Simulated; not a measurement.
La: the effect of functional

The system is La.

```xyz
4
Lattice="3.7700 0.0000 0.0000 -1.8850 3.2649 0.0000 0.0000 0.0000 12.1590" Properties=species:S:1:pos:R:3 pbc="T T T"
La    1.8850    1.0883    3.0398
La    0.0000    2.1766    9.1193
La    0.0000    0.0000    6.0795
La    0.0000    0.0000    0.0000
```

Alike in all runs:

- Program: an electronic-structure code
- Task: band structure
- Potentials or basis: all-electron LAPW, scalar-relativistic
- Cutoff: 111 eV
- Basis error allowed: 0.002 eV/atom
- k mesh: 8 × 8 × 3
- Occupations: fermi-dirac, width 0.05 eV
- Spin: no spin polarisation

Task: One run gave: pressure -2.3 GPa. Which functional did it use?
A. PBE
B. LDA
C. PBEsol
D. r2SCAN

Result: C.

```csv
functional,pressure (GPa)
PBEsol,-2.3
LDA,-3.6
r2SCAN,-0.1
PBE,-0.2
```

Not every run made on this cell is shown here.

Time and hardware: 4 timed runs behind this (inputs of 4 atoms) took 19 to 32 s of wall time each, on 4 threads of AMD EPYC 7R43 (Zen 3). The hosts were shared, so the times are rough. The program was a development build.
